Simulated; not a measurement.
This script for the DFT code, driven from Python starts 3 runs on HRh, space group Fm-3m. What input does the engine get in each?

`edit.py`
```python
# -*- coding: utf-8 -*-
import warnings

import dft as az

warnings.simplefilter("ignore", az.DeckWarning)

hrh = (
    az.Lattice.of([0.0, 2.01248, 2.01248], [2.01248, 0.0, 2.01248], [2.01248, 2.01248, 0.0])
    .atom("H", [0.5, 0.5, 0.5])
    .atom("Rh", [0.0, 0.0, 0.0])
)

model = hrh.calculation()
model = model.functional("PBE").basis(470)
model = model.kpoints(11, center="gamma")
model = model.occupations("Fermi-Dirac")
model = model.band_table()
typed = model.input()
rows = []
for value in [2, 6, 12]:
    edited = typed.set(az.key.scf.n_extra_bands, value)
    rep = az.Session.from_dict(edited).plan().execute().report
    rows.append((value, rep["free_energy_ev"], rep["n_iterations"], len(rep["eigenvalues_ev"][0]) if "eigenvalues_ev" in rep else 0))
print("   extra bands            F eV      iterations    bands listed")
for row in rows:
    print(f"{str(row[0]):>14s}  {row[1]:14.5f}  {row[2]:14d}  {row[3]:14d}")
```

Run 1:
```yaml
crystal:
  lattice:
    - [0.0, 2.01248, 2.01248]
    - [2.01248, 0.0, 2.01248]
    - [2.01248, 2.01248, 0.0]
  atoms:
    - { symbol: H, position: [0.5, 0.5, 0.5] }
    - { symbol: Rh, position: [0.0, 0.0, 0.0] }
basis:
  ecutwfc: 470.0
kpoints:
  mp_grid:
    grid: [11, 11, 11]
    shift: [0.0, 0.0, 0.0]
hamiltonian:
  xc: pbe
scf:
  occupations:
    method: fermi_dirac
  n_extra_bands: 2
output:
  eigenvalues: true
```

Run 2, against run 1:
```diff
-  n_extra_bands: 2
+  n_extra_bands: 6
```

Run 3, against run 1:
```diff
-  n_extra_bands: 2
+  n_extra_bands: 12
```

Output of `python edit.py`:
```text
   extra bands            F eV      iterations    bands listed
             2     -6418.69061               6              11
             6     -6418.69061               6              15
            12     -6418.69061               6              21
```

Notes:
- Total energies depend on the potentials; only differences at equal settings carry meaning. A total without «per atom» is that of the cell as typed.
- The mesh is modest for a metal, so energies can be off by several to tens of meV an atom and pressures by half a GPa or more; differences at equal mesh fare better.
- This cell is a computed structure, which may not be the phase found in nature.
- Timing: 2.3 s on 1 thread of Intel(R) Xeon(R) Platinum 8559C (Emerald Rapids), with other jobs on the host, peak memory 0.35 GiB.

(A comment or docstring line of the script was reworded after the run, the code is as it ran; lines on the test bed's own set-up are left out of the output.)
